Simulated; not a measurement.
Runs of the program on CdO2. It takes space group P-3m1 (No. 164, trigonal). The conventional cell has a = 3.476 Å, b = 3.476 Å, c = 4.148 Å, α = 90.00°, β = 90.00°, γ = 120.00°. Cd (site symmetry -3m) has 6 O at 2.25 Å as nearest neighbours. Around O (site symmetry 3m) lie 3 Cd at 2.25 Å. The cell comes from a database or a generator and needn't be the stable form of this composition.

```csv
task,level,spin,k mesh,cutoff (eV),smearing,points for each segment of the path,gap on the mesh (eV),pressure (GPa),largest force (eV/Å)
single point,PBE,off,9 × 9 × 7,420,gaussian 0.013 eV,-,none,-5.6,0.07
band structure,r2SCAN,"SOC, no magnetisation",7 × 7 × 5,500,fermi-dirac 0.05 eV,14,none,-9.8,0.25
single point,PBE,off,9 × 9 × 7,420,gaussian 0.015 eV,-,none,(a),0.07
single point,PBE,off,9 × 9 × 7,420,gaussian 0.014 eV,-,none,-5.6,0.07
```

Alike in all rows: potentials or basis built-in PAW; cell as given.

Problem. Estimate the missing entries.

Solution. (a) -5.5.

Caveats: the PAW data sets come from PBE, with cores solved anew for the run's functional, which leaves a small shift of forces and pressure (some runs).

A k mesh can miss the band edges, and rows without SOC leave out spin-orbit coupling on Cd.

A gap of «none» marks a metal or a gap under the smearing width.

Wall time of the runs with 3 atoms in the input: PBE single point (3 runs), 1.6 to 1.7 s each; r2SCAN band structure with spin-orbit coupling, 53 s. They ran on 2 threads of Arm Neoverse V1. The times give a sense of scale, and aren't a controlled comparison. The hosts were shared, so the times are rough. The program was a development build.
